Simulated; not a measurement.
# AgI: stiffness from a series of strains

```
CELL_PARAMETERS angstrom
4.58000 0.00000 0.00000
0.00000 4.58000 0.00000
0.00000 0.00000 6.00000
ATOMIC_POSITIONS crystal
Ag 0.00000 0.00000 0.00000
Ag 0.50000 0.50000 0.00000
I 0.50000 0.00000 0.30000
I 0.00000 0.50000 0.70000
```

Atoms are numbered in the order listed.

The cell is COD entry 1509387, as deposited and not checked against the literature; nothing was relaxed.

No spin–orbit coupling, which matters for the heavy atoms here.

Level of theory: DFT, PBE, all-electron LAPW, scalar-relativistic.

Settings: a Γ-centred 5×5×4 k mesh, Fermi–Dirac smearing of 0.01 eV, basis error target 1 meV/atom, no spin polarisation.

The strain is applied along the Cartesian axes of the cell as listed (γ is the engineering shear, twice εxy = εyz = εzx). Fractional coordinates are held (clamped ions).

σ is the change of stress from the unstrained cell, whose pressure is 0.65 GPa (positive in compression); in σ tension is positive, so slopes are stress–strain coefficients at that pressure.

Only quantities that a quadratic follows smoothly over the whole series are listed; rougher ones are left out.

```tsv
γ	σxy (GPa)	σyz (GPa)
-0.0300	-0.09	-0.70
-0.0200	-0.06	-0.46
-0.0100	-0.03	-0.23
0.0000	0.00	0.00
0.0200	0.06	0.45
0.0300	0.08	0.68
```

(1) Fit the series and read off the stiffness at zero strain.

(2) One run, at γ = 0.0100, is withheld. Predict its row.

Results:

(1) Least-squares fits y = p0 + p1 x + p2 x² to the rows give σxy (GPa): p1 = 2.89, p2 = -5.6; σyz (GPa): p1 = 22.9, p2 = -11.

(2) The fits give 0.03, 0.23; the run gave 0.03, 0.23.

Timing: 7 timed runs behind this (inputs of 4 atoms) took 27 to 42 s of wall time each (median 37 s), on one thread of Intel Xeon 6975P-C (Granite Rapids) or Intel Xeon Platinum 8488C (Sapphire Rapids). Launch command: `dft run input.yaml --threads 1 --pin off --max-ram 4096MiB --backend cpu --events-out ev --progress --plain --runs-dir out`. The hosts were shared, and the program was a development build.
